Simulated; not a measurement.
All numbers below come from an electronic-structure code, DFT r2SCAN, scalar-relativistic, plane waves, PAW.

Cutoff 500 eV; k points 10×10×10 on the computed 2-atom cell (Γ-centred); Gaussian smearing, width 0.02 eV; no spin polarisation.

Structure with the computed forces (eV/Å) in the last three columns:

```xyz
2
Lattice="0.1059 2.4741 2.6348 2.5594 0.1059 2.6348 2.6653 2.5800 0.0000" Properties=species:S:1:pos:R:3:forces:R:3 pbc="T T T" pressure_GPa=25.45
Y     0.0000    0.0000    0.1493    0.0000    0.0000   -4.9650
N     3.9980    3.8700    3.8029    0.0000    0.0000    4.9650
```

Stress tensor (GPa, compression positive):

```
 28.88 -28.62   0.00
-28.62  27.49   0.00
  0.00   0.00  19.99
```

This zinc-blende form isn't the usual stable structure of the compound.

Run time: the r2SCAN single point behind this (2 atoms in its input) needed 58 s (wall time) on one thread (processor not recorded). The program was a development build.
